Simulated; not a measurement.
The elements of this relaxed crystal are hidden behind letters.

```
lattice vectors (Å)
   2.9203    0.0000    0.0000
  -1.4602    2.5291    0.0000
   0.0000    0.0000   10.5320
fractional positions
X 0.0000 0.0000 0.0000
X 0.0000 0.0000 0.5000
Z 0.3333 0.6667 0.7500
Z 0.6667 0.3333 0.2500
Q 0.3333 0.6667 0.1238
Q 0.6667 0.3333 0.6238
Q 0.3333 0.6667 0.3762
Q 0.6667 0.3333 0.8762
```

All numbers below come from DFT PBE, scalar-relativistic, plane waves, PAW. Settings of the last relaxation (8-atom cell): 420 eV, 12×12×4 k points, Gaussian smearing of 0.02 eV, no spin polarisation.

```
Space group                                : P6_3/mmc (No. 194)
Conventional cell                          : a = 2.920 Å, c = 10.532 Å
Volume per atom                            : 9.72 Å³
Density                                    : 5.63 g/cm³
Formation energy                           : −2.390 eV/atom
Gap on the 12×12×4 mesh of the 8-atom cell : 1.63 eV
```

Energies are uncorrected and count from the elements' standard states at the same level.

Task: X is an s-block element of period 2, Z is a d-block element of period 5 and Q is a p-block element of period 2. Which elements are they?

Result: X = Li, Z = Nb, Q = O, so the formula is LiNbO2. Density times volume gives a mean mass of 5.63 × 9.72/1.6605 = 33.0 u per atom, and this set has 33.0 u. Li is surrounded by 6 O at 2.13 Å, 6 Li at 2.92 Å and 6 Nb at 3.13 Å; around Nb lie 6 O at 2.15 Å, 6 Nb at 2.92 Å and 6 Li at 3.13 Å; around O lie 3 Li at 2.13 Å and 3 Nb at 2.15 Å. Other sets within the hints have nearly the same mass, so mass alone doesn't settle it; this one was computed.

Kohn–Sham gaps at this level usually fall short of measured ones. A later test with randomly moved atoms came back to the same energy, though modes that don't fit the test's cell weren't probed.

Wall time of the runs with 8 atoms in the input, where recorded: PBE single point, 2.6 s; PBE cell relaxation (2 runs), 12 to 35 s each. They ran on one thread of Arm Neoverse V2. Launch command: `dft run input.yaml --threads 1 --pin off --max-ram 2560MiB --backend cpu --events-out ev --progress --plain --runs-dir out`. The times give a sense of scale, and aren't a controlled comparison. The hosts were shared, and the program was a development build.
